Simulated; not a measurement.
# TaN as a strained film

These are results of an electronic-structure code, DFT r2SCAN, scalar-relativistic, plane waves, PAW, not measurements. Run with 500 eV cutoff, 16×16×12 k-mesh, Gaussian smearing of 0.10 eV, no spin polarisation.

Starting point, cell and atoms relaxed:

```yaml
crystal:
  lattice:
    - [2.19827, 2.19827, 0.00000]
    - [-2.19827, 2.19827, 0.00000]
    - [0.00000, 0.00000, 4.39653]
  atoms:
    - { symbol: Ta, position: [0.50000, 0.50000, 0.00000] }
    - { symbol: Ta, position: [0.00000, 0.00000, 0.50000] }
    - { symbol: N, position: [0.00000, 0.00000, 0.00000] }
    - { symbol: N, position: [0.50000, 0.50000, 0.50000] }
```

The a-b plane is strained alike in both directions, as on a substrate, while c and the atoms relax within the symmetry that the strain leaves. Stress is positive in compression; energies are free energies at the smearing used, per atom. In a metal the modulus and the response of c depend on the k mesh and the smearing, and in simple metals such as Al they can be off by tens of per cent.

Spin–orbit coupling is left out, which can shift energies with elements as heavy as these.

```csv
strain (%),c (Å),σ in plane (GPa),ΔE (meV/atom)
-4.5,4.5074,48.34,130.28
-3.0,4.4616,29.69,54.24
-1.5,4.4282,13.35,12.55
+0.0,4.3965,-0.09,0.00
+1.5,4.3657,-10.90,11.24
+3.0,4.3450,-20.68,43.37
+4.5,4.3228,-28.13,93.43
```

**Question.** Get the biaxial modulus twice, from the stresses and from the energies of the innermost pair.

**Answer.** From stress: M = −Δσ/Δε = (13.35 − (-10.90)) / 0.030 = 808 GPa. Two in-plane directions each store σε/2, so the energy density is Mε²: M = (mean ΔE)/(V ε²) = 11.89 meV / (10.623 Å³ × 0.015²) × 0.16022 GPa Å³/meV = 797 GPa. The two agree.

**Question.** How well does Mε², with M from the stresses, predict the outermost points?

**Answer.** 108.5 meV predicted against 130.3 computed at -4.5 %; 108.5 meV predicted against 93.4 computed at +4.5 %. Compression costs more than stretching, the usual sign of bonds that stiffen as they shorten.

**Question.** How does c respond, and up to what thickness can a film with 1 % or 2 % misfit stay coherent on a thick substrate?

**Answer.** c answers with ε_c = −0.47 ε. In an isotropic solid that ratio is 2ν/(1 − ν), so ν = r/(2 + r) = 0.19. A film of thickness h stores Mε²h per area, 80.8 mJ/m² per nm at 1 %. The Matthews–Blakeslee balance for pure edge misfit dislocations, h = b/(8πf(1 + ν)) × (ln(h/b) + 1), with b taken as the in-plane vector a = 3.11 Å, solved by iteration, gives 3.6 nm at f = 1 % and 1.2 nm at 2 %. This is an isotropic estimate in which the moduli cancel; the real Burgers vector, glide system, anisotropy and slow kinetics can shift it by a factor of a few, mostly upward.

This rock-salt form isn't the usual stable structure of the compound.

Wall time of the runs with 4 atoms in the input, where recorded: r2SCAN single point, 20 s on one thread of Intel Xeon 6975P-C (Granite Rapids); r2SCAN cell relaxation (6 runs), 3.8 to 4.9 min each on one thread of Intel Xeon at 2.5 GHz (Skylake/Cascade Lake). Launch command: `dft run input.yaml --threads 1 --pin off --max-ram 2560MiB --backend cpu --events-out ev --progress --plain --runs-dir out`. The times give a sense of scale, and aren't a controlled comparison. The hosts were shared, so the times are rough. The program was a development build.
